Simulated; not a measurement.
**NbSb2: pressure against volume**

NbSb2, C2/m, a = 10.228 Å, b = 3.615 Å, c = 8.311 Å, β = 120.0°. The structure is a COD entry; whether it is the stable form wasn't checked. The program: PBEsol, PAW, 420 eV, Γ-centred 10×10×6 mesh on 6 atoms, Gaussian smearing 0.10 eV; no spin polarisation. Shape and atoms are relaxed at each volume; pressure is positive in compression.

| V (Å³/atom) | P (GPa) |
| --- | --- |
| 19.508 | ? |
| 20.173 | 12.44 |
| 20.838 | 7.59 |
| 21.503 | 3.48 |
| 22.168 | 0.00 |
| 22.833 | -2.95 |
| 23.498 | -5.43 |
| 24.385 | -8.14 |

**Question.** Take V0 = 22.168 Å³/atom, fit the third-order Birch–Murnaghan form to the other rows, and predict the missing pressure.

**Answer.** With the Eulerian strain f = ½[(V0/V)^(2/3) − 1] and y = P/[3f(1 + 2f)^(5/2)], the form is the line y = B0 + 1.5 B0 (B0′ − 4) f. Rows (f, y): 0.03244, 109.2; 0.02106, 108.4; 0.01026, 107.5; -0.00976, 105.8; -0.01905, 104.7; -0.03078, 103.3. Means f = 0.0006950, y = 106.48; Σ(Δf)² = 0.003004, ΣΔfΔy = 0.2775; the slope is their ratio. y = 106.4 + 92.40 f GPa, so B0 = 106.4 GPa and B0′ = 4 + 2 × (92.40)/(3 × 106.4) = 4.58. At V = 19.508, f = 0.04448, y = 110.51 and P = 18.25 GPa. The run gave 18.17 GPa, so the fit is 0.08 GPa too high, a small miss on the scale of the series.

Wall time of the runs with 6 atoms in the input, where recorded: PBEsol fixed-volume relaxation (7 runs), 63 s to 2.7 min each; PBEsol cell relaxation, 2 min. They ran on 2 threads of Arm Neoverse V2 or Intel Xeon 6975P-C (Granite Rapids). The times give a sense of scale, and aren't a controlled comparison. The hosts were shared, so the times are rough. The program was a development build.
